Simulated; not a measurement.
Crystal: Al3V.

```
V Al
1.0
    -1.87071    1.87071    4.11899
     1.87071   -1.87071    4.11899
     1.87071    1.87071   -4.11899
V Al
1 3
Direct
  0.00000 0.00000 0.00000
  0.25000 0.75000 0.50000
  0.75000 0.25000 0.50000
  0.50000 0.50000 0.00000
```

The cell comes from a database or a generator and needn't be the stable form of this composition.

* Program: an electronic-structure code
* Task: single point
* Functional: PBE
* Potentials or basis: built-in PAW
* Cutoff: 420 eV (not typed: the program's choice for these potentials)
* k mesh: 10 × 10 × 10
* Occupations: fermi-dirac, width 0.05 eV
* Spin: collinear spin, ferromagnetic start
* Starting moments: [2.0, 0.0, 0.0, 0.0] μB

On this cell: pressure 2.9 GPa; largest force under 0.003 eV/Å; net moment 0.00 μB per cell; band gap on the k mesh none (metal or under the smearing width).

The same run follows on a disturbed copy (atoms moved at random, drawn with an rms of 0.05 Å):

```
V Al
1.0
    -1.87071    1.87071    4.11899
     1.87071   -1.87071    4.11899
     1.87071    1.87071   -4.11899
V Al
1 3
Direct
  0.98849 0.99110 0.99671
  0.23293 0.73199 0.47756
  0.74424 0.24219 0.49965
  0.50845 0.49532 0.00722
```

Q: What changes?

A: The energy (extrapolated to zero smearing) moves by +8.1 meV/atom; pressure 3.1 GPa; largest force 0.584 eV/Å; net moment 0.00 μB per cell; band gap on the k mesh none (metal or under the smearing width).

Forces on the atoms (eV/Å):
```
V   -0.148  0.237  0.124
Al   0.357  0.457  0.065
Al  -0.235 -0.241  0.061
Al   0.027 -0.454 -0.250
```

Stress tensor (GPa, compression positive):
```
 3.06  0.10 -0.41
 0.10  2.99  0.53
-0.41  0.53  3.28
```

Caveats: the starting moments weren't kept.

Run times: of two timed runs behind this (PBE single point; inputs of 4 atoms), the shorter needed 8.1 s of wall time and the longer 85 s, on 2 threads of Arm Neoverse V1. Launch command: `dft run input.yaml --threads 2 --pin off --max-ram 5120MiB --backend cpu --events-out ev --progress --plain --runs-dir out`. The hosts were shared, so the times are rough. The program was a development build.
